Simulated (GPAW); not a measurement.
Runs of GPAW 26.7.0 on GaAs. It takes space group P6_3mc (No. 186, hexagonal). Conventional cell: a = 3.994 Å, b = 3.994 Å, c = 6.586 Å, α = 90.00°, β = 90.00°, γ = 120.00°. Around As (site symmetry 3m) lie 4 Ga at 2.45 to 2.46 Å. Ga (site symmetry 3m) is surrounded by 4 As at 2.45 to 2.46 Å. Measurements of this composition are mostly on another form, of space group No. 216.

```tsv
task	level	potentials or basis	spin	cell	k mesh	cutoff (eV)	smearing	band path	band points	spin axis theta (degrees)	spin axis phi (degrees)	soc after scf	gap on the mesh (eV)	pressure (GPa)	largest force (eV/Å)
band structure	revPBE	the program's PAW data sets (release 1.2.1) made for this functional, pw	SOC, no magnetisation	as given	6 × 6 × 3	600	fermi-dirac 0.05 eV	GMKGALHA,LM,KH	100	0	0	second variation	0.50	5.2	0.03
dielectric tensor	PBEsol	PAW data sets generated in the run's folder for this functional, pw	off	as given	6 × 6 × 4	500	fermi-dirac 0.001 eV	-	-	-	-	-	0.46	-	-
band structure	BP86	PAW data sets generated in the run's folder for this functional, pw	SOC, no magnetisation	as given	6 × 6 × 3	600	fermi-dirac 0.05 eV	GMKGALHA,LM,KH	60	0	0	second variation	0.33	(d)	(a)
dielectric tensor	RPBE	the program's PAW data sets (release 1.2.1) made for this functional, pw	off	as given	6 × 6 × 4	500	fermi-dirac 0.001 eV	-	-	-	-	-	(b)	-	-
dielectric tensor	LDA	the program's PAW data sets (release 1.2.1) made for this functional, pw	off	as given	6 × 6 × 4	500	fermi-dirac 0.001 eV	-	-	-	-	-	0.31	-	-
dielectric tensor	AM05	PAW data sets generated in the run's folder for this functional, pw	off	as given	6 × 6 × 4	500	fermi-dirac 0.001 eV	-	-	-	-	-	(c)	-	-
relaxation of cell and atoms	BLYP	PAW data sets generated in the run's folder for this functional, pw	off	relaxed	6 × 6 × 3	600	fermi-dirac 0.05 eV	-	-	-	-	-	none	0.0	0.01
```

Task: Estimate the missing entries.

Result: (a) 0.02; (b) 0.66; (c) 0.52; (d) 4.0.

Caveats: the gap is small at this level, which inflates the dielectric constant (some runs); the long-wavelength limit can be off by a per cent or two (some runs); an odd mesh through Γ misses points on the zone boundary, where band edges often lie (some runs); spin-orbit coupling was added after a scalar SCF, so levels and gaps hold it while energy, forces, pressure and moments don't (some runs); this program's spin-orbit splittings come out too wide for heavy elements (some runs); the real-space grid changes only in steps as the cell moves (some runs); this crystal is a semiconductor, whose small gap the functional closes, so the metal is an error of the method (some runs).

A k mesh can miss the band edges, and rows without SOC leave out spin-orbit coupling on As, Ga.

A gap of «none» marks a metal or a gap under the smearing width.

Runs at the PBE level aren't shown here.

Cost: 7 timed runs behind this (inputs of 4 atoms) took 53 s to 8.4 min of wall time each (median 8.1 min), on one thread of Arm Neoverse V1 or Arm Neoverse V2. For example: BP86 band structure, 53 s; revPBE band structure, 75 s; BLYP cell relaxation, 78 s. This isn't a like-for-like benchmark. The hosts were shared with other jobs, which can slow a run.
